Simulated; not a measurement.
**Structures of YBRh$_{3}$: which is lowest?**

Plane-wave DFT with scalar-relativistic PAW potentials, cutoff 420 eV, Γ-centred meshes chosen by cell and gap, Gaussian smearing with energies taken to zero width. Every cell was relaxed (cell and atoms) in a run of its own, within the symmetry of its start. Functional: PBE.

Relaxed structures (starts from databases or built by putting these elements on another compound's sites):
A. Cmcm, 10 atoms in the computed cell, a = 3.149 Å, b = 11.051 Å, c = 8.783 Å; sites (symmetry × multiplicity) Y m2m × 4, B 2/m.. × 4, Rh m.. × 8 + m2m × 4; start: built
B. Pm-3m, 5 atoms in the computed cell, a = 4.200 Å; sites (symmetry × multiplicity) Y m-3m × 1, B m-3m × 1, Rh 4/mm.m × 3; start: database

Task: Rank them by energy. Could pressure change the order?

Result:
| structure | group | E − E(lowest) (meV/atom) | V (Å³/atom) | gap on mesh (eV) |
| --- | --- | --- | --- | --- |
| B | Pm-3m | 0.0 | 14.82 | 0.00 |
| A | Cmcm | 389 | 15.28 | 0.00 |

B is lowest, 389 meV/atom under A. The lowest is also the densest of these, so pressure wouldn't bring one of the others in at first order. Other structures may lie lower than all of these, and vibrations aren't counted.

Time and hardware: of two timed runs behind this (PBE cell relaxation; inputs of 5 to 10 atoms), the shorter needed 27 s of wall time and the longer 8.6 min, on one thread of Arm Neoverse V1 (where recorded). Some hosts were shared, and the program was a development build.
